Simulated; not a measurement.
## FeAgO2: which magnetic order is lowest?

```xyz
8
Lattice="3.0391 1.7546 12.3933 -1.5195 0.8773 6.1967 0.0000 -1.7546 6.1967" Properties=species:S:1:pos:R:3 pbc="T T T"
Fe    0.0000    0.0000    9.2950
Ag    0.0000    0.0000    0.0000
O     0.0000    0.0000    2.0672
O     0.0000    0.0000   16.5228
Fe    1.5196    0.8773   15.4917
Ag    1.5195    0.8773    6.1967
O     1.5195    0.8773    8.2639
O     1.5196    0.8773   22.7195
```

Computed with plane-wave PAW DFT: PBE with U_eff = 4.0 eV on Fe d (all-electron-ortho-atomic projectors), 420 eV cutoff, 4×8×8 Γ-centred mesh, fermi-dirac occupations of width 0.050 eV. The atoms are fixed and numbered as listed; spin is collinear, without spin-orbit coupling.

Different starts of the self-consistent cycle ended in different solutions. Their moments in μB:

```json
{"state": "A", "Fe1": "3.94", "Fe5": "3.94", "other atoms together": "1.25", "size of the net moment a cell": "10.00"}
{"state": "B", "Fe1": "0.00", "Fe5": "0.00", "other atoms together": "0.00", "size of the net moment a cell": "0.00"}
{"state": "C", "Fe1": "3.91", "Fe5": "-3.91", "other atoms together": "0.00", "size of the net moment a cell": "0.00"}
```

Site moments are taken in small spheres that don't touch (radius about 0.4 of the atom's shortest bond), so those of the magnetic atoms read low, and they needn't add up to the net moment. State B was run without spin polarisation.

Task: What is the order in energy at zero smearing?

Result: State C (antiparallel, compensated) is lowest; A (parallel moments) lies 7.9 meV above it, B (without moments) lies 485 meV above it, all counted an atom of the cell.

Task: Compare the parallel order A with the antiparallel order C.

Result: Between A and C the moments keep their size (3.94 against 3.91 μB in the mean), so the difference mostly measures the exchange between the flipped sites: the antiparallel order gains 32 meV for each Fe atom. The nearest flipped pair stands 3.04 Å apart. Flipped pairs are linked through O; the widest Fe–O–Fe angle among the nearer links is 97°, at 3.04 Å between the metal atoms.

Task: How much does the cell gain by forming moments?

Result: 485 meV an atom of the cell, or 1940 meV for each Fe atom, against state B, which has none. A run without spin would miss this and give wrong energies and forces. That state isn't the paramagnet, which keeps its moments, so this is no ordering energy, and a U raises it further by its penalty on part-filled orbitals.

The cell is that of a Crystallography Open Database entry, unchanged but doubled along one cell vector so that moments can oppose.

Caveats: only orders that fit this cell and collinear spins were tried, so the true order may need a larger cell or canted moments; atoms and cell are not relaxed, and each state would relax in its own way; the U is a value in common use, not computed for this crystal; the k mesh is coarse, so differences of a few meV are uncertain where a state is a metal; at this level the entry's cell stands at +6 GPa (positive in compression); one start a pattern, so a lower state of the same pattern may exist; the nearest magnetic atoms form triangles, which frustrates antiparallel coupling, so the true order may be non-collinear or need another cell.
